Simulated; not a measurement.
# FePt3, one cell by several methods

```
Fe Pt
1.0
     3.86400    0.00000    0.00000
     0.00000    3.86400    0.00000
     0.00000    0.00000    3.86400
Fe Pt
1 3
Direct
  0.00000 0.00000 0.00000
  0.00000 0.50000 0.50000
  0.50000 0.00000 0.50000
  0.50000 0.50000 0.00000
```

Atom numbers follow the list: Fe1, Pt2, Pt3, Pt4.

Conventional cell: a = 3.864 Å, b = 3.864 Å, c = 3.864 Å, α = 90.00°, β = 90.00°, γ = 90.00°. Fe (atom 1) is surrounded by 12 Pt at 2.73 Å. Pt (atom 2) is surrounded by 4 Fe at 2.73 Å and 8 Pt at 2.73 Å.

The cell comes from COD entry 9013737, which wasn't checked; take it as a given geometry.

The magnetic state is the one reached from the start moments; no search over orders was made, so it needn't be the ground state.

Spin–orbit coupling is left out, though it moves levels of the heavy atoms by tenths of an eV or more.

Levels of theory: DFT, PBE, PAW with the program's default frozen-core files, scalar-relativistic; DFT, PBE, all-electron LAPW, scalar-relativistic.

For PAW: a Γ-centred 9×9×9 k mesh, Fermi–Dirac smearing of 0.08 eV, cutoff 420 eV, spin-polarised from start moments Fe1 3 μB. LAPW targets a basis error of 1 meV/atom. The runs share mesh, smearing and spin set-up. Plane-wave (PAW) pressures include the program's estimate of the Pulay term.

Stress and pressure are positive in compression.

| method | moment of the cell (μB) | site moments (μB) | symmetry operations kept | pressure (GPa) |
| --- | --- | --- | --- | --- |
| PAW | 4.13 | Fe1 3.21, Pt2 0.33 | 48 | 8.90 |
| LAPW | 4.14 | Fe1 3.23, Pt2 0.32 | 48 | 8.87 |

Question: Can the differences be read as the error of the PAW files?

Answer: Yes, as far as these numbers show: moments and symmetry agree, so the runs reached one state, and PAW's pressure is off by +0.03 GPa.

Run times: of two timed runs behind this (inputs of 4 atoms), the shorter took 43 s of wall time and the longer 4.8 min, on one thread of Arm Neoverse V2. Launch command: `dft run input.yaml --threads 1 --pin off --max-ram 6144MiB --backend cpu --events-out ev --progress --plain --runs-dir out`. The hosts were shared with other jobs. The program was a development build.
